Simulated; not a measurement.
## Notes on ThGa₂

```
Th Ga
1.0
     0.00000    4.30139    0.00000
     4.30139    0.00000    0.00000
     2.15070    2.15070   -7.44648
Th Ga
2 4
Direct
  0.00000 0.00000 0.00000
  0.75000 0.25000 0.50000
  0.41300 0.41300 0.17400
  0.16300 0.66300 0.67400
  0.33700 0.83700 0.32600
  0.58700 0.58700 0.82600
```

The numbers come from plane-wave PAW DFT: PBE, no spin polarisation, 420 eV, 8×8×8 Γ-centred k points, fermi-dirac occupations (width 0.1 eV). Nothing was relaxed.

(1) Which atom feels the largest force, and which way?

(2) What is the formation energy?

(3) What happens at the Fermi level?

(4) Give the Bader charges.

(5) What do density and ELF say about some of the short contacts?

Origin: a database entry at a rescaled volume.

Results:

(1) The largest is on Ga3 (and as large on other atoms): 0.79 eV/Å, components (0.00, 0.00, 0.79). It makes 118° with the line to a nearest neighbour, Ga5 at 2.43 Å.

(2) -0.61 eV an atom against the elements' usual phases (free molecules for gases, crystals otherwise, with no correction for O₂ or N₂), so it is bound against them; other compounds may still compete. Relaxing would lower it.

(3) It is a metal on this mesh, though the bands barely overlap, with about 1 states/eV a cell as the mean within 0.25 eV of the Fermi level, mostly Th d (47 %), Th f (23 %) and Ga p (22 %).

(4) Bader charges in e: Th +1.42, Ga -0.71. In the mean Th gives up most and Ga takes most.

(5) Ga–Ga at 2.43 Å: least valence density 0.39 e/Å³ and ELF 0.48 there. Th–Ga at 3.24 Å: least valence density 0.17 e/Å³ and ELF 0.24 there. These are pseudo-fields; inside the PAW spheres they differ from the all-electron ones.

Cost: the run behind this (6 atoms in its input) took 1.7 min on one thread (processor not recorded). The program was a development build.
